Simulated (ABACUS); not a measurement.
## CrCuO2 under changes of volume

One of the cells (10.911 Å³/atom); the others are scaled copies at fixed shape and fractional positions:

```
CELL_PARAMETERS angstrom
1.48670 0.85835 5.70000
-1.48670 0.85835 5.70000
0.00000 -1.71669 5.70000
ATOMIC_POSITIONS crystal
Cu 0.00000 0.00000 0.00000
Cr 0.50000 0.50000 0.50000
O 0.89208 0.89208 0.89208
O 0.10792 0.10792 0.10792
```

* Program: ABACUS 3.10.1
* Functional: PBEsol
* Potentials or basis: PseudoDojo NC SR 0.4.1 PBEsol standard
* Cutoff: 1293 eV
* Density cutoff: 5170 eV
* Basis: plane waves
* k mesh: 10 × 10 × 10
* Occupations: fermi-dirac, width 0.05 eV
* Spin: collinear spin, ferromagnetic start
* Starting moments: [0.6, 3.0, 0.0, 0.0] μB

```tsv
volume (Å³/atom)	energy over the lowest point (meV/atom)	pressure (GPa)	gap on the mesh (eV)	largest force (eV/Å)
10.256	11.56	8.8	0.87	0.109
10.474	2.77	4.1	0.96	0.041
10.692	0.00	0.0	1.00	0.020
10.911	2.62	-3.7	0.97	0.080
11.129	10.04	-7.1	0.94	0.134
11.347	21.75	-10.1	0.92	0.184
11.565	?	?	?	?
```

Problem. What does the run at 11.565 Å³/atom give?

Solution. Energy over the lowest point 37.30 meV/atom; pressure -12.7 GPa; gap on the mesh 0.89 eV; largest force 0.230 eV/Å.

Worked out: A Birch-Murnaghan fit of order 3 (a polynomial in V^(-2/3)) to the other rows has its minimum at 10.69 Å³/atom with B0 = V·E''(V) = 193 GPa and B' = 4.5 at fixed shape and positions, which overstates the stiffness. It gives 37.29 meV/atom at 11.565 Å³/atom, against the run's 37.30, and -dE/dV = -12.7 GPa, against -12.7. A parabola through the other rows of the gap, of slope -4.84 eV per unit of ln V there, extrapolates to 0.83 eV, against the run's 0.89.

Energies are extrapolated to zero smearing.

Caveats: only a ferromagnetic start was run, and an antiferromagnetic order may lie lower in energy.

A mesh can miss the band edges.

Run times: 7 timed runs behind this (PBEsol equation of state; inputs of 4 atoms) took 3.5 to 4.8 min of wall time each (median 3.9 min), on 4 MPI ranks of AMD EPYC 9R45 (Zen 5). Launch command: `OMP_NUM_THREADS=1 mpirun -np 4 abacus > log`. The hosts were shared with other jobs, which can slow a run.
